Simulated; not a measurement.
Al2O3: pressure against volume

Al2O3, R3m, a = 2.988 Å, c = 17.154 Å. This isn't the usual stable structure of the compound. The program: LDA, PAW, 420 eV, Γ-centred 12×12×12 mesh on 5 atoms, Gaussian smearing 0.02 eV; no spin polarisation. Shape and atoms are relaxed at each volume; pressure is positive in compression.

| V (Å³/atom) | P (GPa) |
| --- | --- |
| 8.313 | 16.39 |
| 8.578 | ? |
| 8.844 | -0.01 |
| 9.109 | -6.53 |
| 9.374 | -12.13 |

Question: Take V0 = 8.844 Å³/atom, count pressures from its P0 = -0.01 GPa, fit the third-order Birch–Murnaghan form to the other rows, and predict the missing pressure.

Answer: With the Eulerian strain f = ½[(V0/V)^(2/3) − 1] and y = (P − P0)/[3f(1 + 2f)^(5/2)], the form is the line y = B0 + 1.5 B0 (B0′ − 4) f. Rows (f, y): 0.02107, 234.0; -0.00975, 234.2; -0.01903, 233.9. Means f = -0.002570, y = 234.03; Σ(Δf)² = 0.0008813, ΣΔfΔy = 0.0002100; the slope is their ratio. y = 234.0 + 0.2383 f GPa, so B0 = 234.0 GPa and B0′ = 4 + 2 × (0.2383)/(3 × 234.0) = 4.00. At V = 8.578, f = 0.01028, y = 234.00 and P = 7.58 GPa. The run gave 7.57 GPa, so the fit is 0.01 GPa too high, a small miss on the scale of the series.

Wall-clock times with 5 atoms in the input, where recorded: LDA fixed-volume relaxation (7 runs), 60 s to 1.9 min each; LDA cell relaxation, 1.8 min. They ran on one thread of Intel Xeon Platinum 8259CL (Skylake/Cascade Lake). Each time covers all that its run computed. The hosts were shared, so the times are rough. The program was a development build.
